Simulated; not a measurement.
**Density of states of Ba**

```xyz
2
Lattice="2.3131 -4.0112 0.0000 2.3131 4.0112 0.0000 0.0000 0.0000 7.2947" Properties=species:S:1:pos:R:3 pbc="T T T"
Ba    2.3131   -1.3405    1.8237
Ba    2.3131    1.3405    5.4710
```

The cell is the one relaxed in the Materials Project (mp-56), not relaxed further here; entries there can be hypothetical.

No spin–orbit coupling, which matters for the heavy atoms here.

Method: DFT, r2SCAN, all-electron LAPW, scalar-relativistic.

The runs use a Γ-centred 9×9×5 k mesh, Fermi–Dirac smearing of 0.05 eV, basis error target 0.5 meV/atom, no spin polarisation.

States per eV and cell, averaged over 0.4 eV, from -3.0 to 0.4 eV, with energies (bin centres) from the Fermi level; empty bins are left out. 

| E (eV) | total |
| --- | --- |
| -2.9 | 0.02 |
| -2.5 | 0.28 |
| -2.1 | 0.54 |
| -1.7 | 0.70 |
| -1.3 | 1.11 |
| -0.9 | 2.19 |
| -0.5 | 2.83 |
| -0.1 | 3.07 |
| 0.3 | 5.25 |

Timing: the run behind this (2 atoms in its input) took 22 s (wall time) on one thread (processor not recorded). Command: `dft run input.yaml --threads 1 --pin off --max-ram 2048MiB --backend cpu --events-out ev --progress --plain --runs-dir out`. The program was a development build.
